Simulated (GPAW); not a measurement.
Input of a GPAW 26.7.0 run:

The input run.py:

```python
from ase import Atoms
from ase.dft.bandgap import bandgap
from ase.io import write
from ase.units import GPa
from gpaw import GPAW, PW, setup_paths

setup_paths.insert(0, '.')

atoms = Atoms(['Cu', 'Cu', 'O', 'O'],
              cell=[[2.34465, -1.7134, 0.0],
                    [2.34465, 1.7134, 0.0],
                    [-0.8605543552, 0.0, 5.0594363927]],
              scaled_positions=[[0.4968, 0.0032, 0.5],
                                [0.0032, 0.4968, 0.0],
                                [0.4056, 0.5714, 0.7537],
                                [0.5714, 0.4056, 0.2537]],
              pbc=True)

calc = GPAW(mode=PW(800),
            xc='PBEsol',
            kpts={'size': (10, 10, 5), 'gamma': True},
            occupations={'name': 'fermi-dirac', 'width': 0.05},
            nbands=33,
            convergence={'density': 1e-05, 'energy': 1e-05},
            maxiter=150,
            txt='gpaw.txt')
atoms.calc = calc
energy = atoms.get_potential_energy()
forces = atoms.get_forces()
stress = atoms.get_stress()
calc.write('gs.gpw')
write('result.traj', atoms)
print(f'Energy: {energy:.6f} eV')
print('Forces (eV/A):')
print(forces.round(4))
print('Stress (GPa):', (stress / GPa).round(3))
print('Fermi level:', round(calc.get_fermi_level(), 4), 'eV')
print(f'Gap: {bandgap(calc)[0]:.4f} eV, direct: {bandgap(calc, direct=True)[0]:.4f} eV')
```

Potentials or basis: PAW data sets generated in the run's folder for this functional, pw.

Launch:

```bash
$ gpaw-setup -f PBEsol Cu O
$ OMP_NUM_THREADS=1 python run.py
```

Estimate the band gap on the k mesh.

none (metal or under the smearing width).

What does it give for the pressure?

-0.1 GPa.

Forces on the atoms (eV/Å):
```
Cu  -0.661 -0.364  0.256
Cu  -0.661  0.364  0.256
O    0.661 -0.312 -0.256
O    0.661  0.312 -0.256
```

Caveat: with this Cu data set, volumes or pressures lay over 1.5 % or 2 GPa off other programs in two to four cells of ten; the run has no spin polarisation; semilocal functionals often make such compounds metallic where correlation or magnetic order opens a gap, which also shifts bond lengths. With open d or f shells a metallic result of PBEsol can be an artefact of self-interaction; +U or a hybrid may open a gap.

The PBEsol single point behind this (4 atoms in its input) took 2.4 min of wall time on one thread of AMD EPYC 9R45 (Zen 5). The host was shared with other jobs.
